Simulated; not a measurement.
**SrTl: course of a relaxation**

These are results of an electronic-structure code, DFT PBE, scalar-relativistic, plane waves, PAW, not measurements. (420 eV cutoff, 10×10×10 k-mesh, Gaussian smearing of 0.10 eV, no spin polarisation)

What was changed: relaxed at 2 GPa.

Spin–orbit coupling is left out, which can shift energies with elements as heavy as these.

Input:

```yaml
crystal:
  lattice:
    - [4.0861552558, 0.0, 0.0]
    - [0.0, 4.0861552558, 0.0]
    - [0.0, 0.0, 4.0861552558]
  atoms:
    - { symbol: Sr, position: [0.0, 0.0, 0.0] }
    - { symbol: Tl, position: [0.5, 0.5, 0.5] }
basis:
  ecutwfc: 420
kpoints:
  mp_grid: { grid: [10, 10, 10] }
hamiltonian:
  xc: pbe
scf:
  occupations: { method: gaussian, width: 0.1 }
output:
  forces: true
  stress: true
  eigenvalues: true
relax:
  adjacent_minimum: "off"
  f_tol: 0.008
  max_steps: 50
  cell: { stress_tol: 0.08, p_target: 2.0 }
```

F is the free energy. Steps run on the plane waves of an earlier cell, but the last one, and at times one on the way, on a freshly chosen basis, so a repeated geometry can differ a little in energy. The relaxation lowers the enthalpy F + PV at the target pressure, so F itself can rise.

Steps:

```tsv
step	F − F(1) (eV)	largest force component (eV/Å)	V (Å³/atom)	P (GPa)
1	0.0000	0.000	34.113	0.54
2	0.0165	0.000	32.872	1.67
3	0.0245	0.000	32.520	2.03
4	0.0249	0.000	32.520	2.03
```

Relaxed structure:

```cif
data_structure
_symmetry_space_group_name_H-M 'P 1'
_symmetry_Int_Tables_number 1
_cell_length_a 4.0216
_cell_length_b 4.0216
_cell_length_c 4.0216
_cell_angle_alpha 90.000
_cell_angle_beta 90.000
_cell_angle_gamma 90.000
_cell_volume 65.04
loop_
_atom_site_label
_atom_site_type_symbol
_atom_site_fract_x
_atom_site_fract_y
_atom_site_fract_z
_atom_site_occupancy
Sr1 Sr 0.00000 0.00000 0.00000 1
Tl1 Tl 0.50000 0.50000 0.50000 1
```

The structure is cubic, space group Pm-3m (No. 221). Conventional cell: a = 4.022 Å, b = 4.022 Å, c = 4.022 Å, α = 90.00°, β = 90.00°, γ = 90.00°. Sr (site symmetry m-3m) is surrounded by 8 Tl at 3.48 Å. Around Tl (site symmetry m-3m) lie 8 Sr at 3.48 Å.

The run converged. The run took roughly 17 core-seconds.